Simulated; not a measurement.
## CrWN2 under changes of volume

One of the cells (9.418 Å³/atom); the others are scaled copies at fixed shape and fractional positions:

```xyz
4
Lattice="1.4285 0.8247 5.3295 -1.4285 0.8247 5.3295 0.0000 -1.6494 5.3295" Properties=species:S:1:pos:R:3 pbc="T T T"
W     0.0000    0.0000    0.0258
Cr    0.0000    0.0000    2.6846
N     0.0000    0.0000   12.0336
N     0.0000    0.0000    9.3222
```

The cell comes from a database or a generator and needn't be the stable form of this composition.

* Program: an electronic-structure code
* Functional: r2SCAN
* Potentials or basis: all-electron LAPW, scalar-relativistic
* Cutoff: 352 eV (chosen from the basis error)
* Basis error allowed: 0.002 eV/atom
* k mesh: 11 × 11 × 11
* Occupations: fermi-dirac, width 0.05 eV
* Spin: collinear spin, ferromagnetic start
* Starting moments: [0.0, 3.0, 0.0, 0.0] μB

```csv
volume (Å³/atom),energy over the lowest point (meV/atom),pressure (GPa),moment (μB per cell),largest force (eV/Å)
8.853,64.49,30.5,2.54,0.857
9.041,34.25,21.2,2.60,0.818
9.230,14.21,13.1,2.68,0.790
9.418,?,?,?,?
9.606,0.00,-0.5,2.87,0.743
9.795,3.97,-6.1,2.98,0.720
9.983,14.19,-11.0,3.10,0.707
```

Question: What does the run at 9.418 Å³/atom give?

Answer: Energy over the lowest point 3.14 meV/atom; pressure 5.9 GPa; moment 2.77 μB per cell; largest force 0.767 eV/Å.

Worked out: A Birch-Murnaghan fit of order 3 (a polynomial in V^(-2/3)) to the other rows has its minimum at 9.59 Å³/atom with B0 = V·E''(V) = 309 GPa and B' = 5.2 at fixed shape and positions, which overstates the stiffness. It gives 3.12 meV/atom at 9.418 Å³/atom, against the run's 3.14, and -dE/dV = 5.9 GPa, against 5.9. A parabola through the other rows of the moment, of slope 0.499 μB per Å³/atom there, gives 2.77 μB, against the run's 2.77.

Energies are extrapolated to zero smearing.

Caveats: a cell with one magnetic atom can't hold antiferromagnetic order, which such compounds often take.

Run times: 7 timed runs behind this (r2SCAN single point; inputs of 4 atoms) took 55 to 62 s of wall time each (median 56 s), on 4 threads of AMD EPYC 9R45 (Zen 5). Launch command: `dft run input.yaml --threads 4 --pin off --max-ram 12288MiB --backend cpu --events-out ev --progress --plain --runs-dir out`. The hosts were shared with other jobs. The program was a development build.
